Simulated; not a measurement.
## W3O8 (Cmmm), one atom moved along a line

All numbers below come from an electronic-structure code, DFT PBEsol, scalar-relativistic, plane waves, PAW. Settings: plane waves to 420 eV, k-mesh 8×8×10 (Γ-centred), Gaussian smearing 0.15 eV. Spin–orbit coupling is left out, which can shift energies with elements as heavy as these. No spin polarisation. Energies are free energies at this smearing, counted from the undisturbed cell; pressure is positive in compression.

Zero of the scan (relaxed at this level; it needn't be the usual structure):

```xyz
11
Lattice="3.2408 -5.1041 0.0000 3.2408 5.1041 0.0000 0.0000 0.0000 3.7819" Properties=species:S:1:pos:R:3 pbc="T T T"
W     0.0000    0.0000    0.0000
W     3.2408   -1.8947    0.0000
W     3.2408    1.8947    0.0000
O     3.2408    0.0000    0.0000
O     0.0000    0.0000    1.8909
O     3.2408   -1.9516    1.8909
O     3.2408    1.9516    1.8909
O     1.2257    1.5008    0.0000
O     5.2559   -1.5008    0.0000
O     1.2257   -1.5008    0.0000
O     5.2559    1.5008    0.0000
```

Atom 8 (O) is moved by x along the Cartesian unit vector (0.351, 0.936, 0.000); the cell and all other atoms stay fixed. The cell is metallic on the mesh throughout.

| x (Å) | ΔE (meV/cell) | force along x on the moved atoms (eV/Å) | pressure (GPa) |
| --- | --- | --- | --- |
| -0.6000 | 8181.9 | 42.37 | 32.4 |
| -0.4800 | 4254.5 | 24.55 | 19.0 |
| -0.3600 | ? | 13.67 | ? |
| -0.2400 | 792.1 | 7.27 | 4.5 |
| -0.1200 | 182.0 | 3.13 | 1.3 |
| 0.0000 | 0.0 | 0.01 | 0.0 |
| 0.2400 | 649.4 | -5.40 | 1.8 |
| 0.3600 | 1468.6 | -8.31 | 4.5 |
| 0.4800 | 2658.7 | ? | ? |
| 0.6000 | ? | ? | 12.7 |

(1) Give the withheld values.

Answers

(1) ΔE (meV/cell) at x (Å) = -0.3600: 2014.6; pressure (GPa) at x (Å) = -0.3600: 10.1; force along x on the moved atoms (eV/Å) at x (Å) = 0.4800: -11.60; pressure (GPa) at x (Å) = 0.4800: 8.1; ΔE (meV/cell) at x (Å) = 0.6000: 4266.0; force along x on the moved atoms (eV/Å) at x (Å) = 0.6000: -15.22.

Cost: 10 runs of about 29 core-minutes in all, on Arm Neoverse V2 (shared hosts).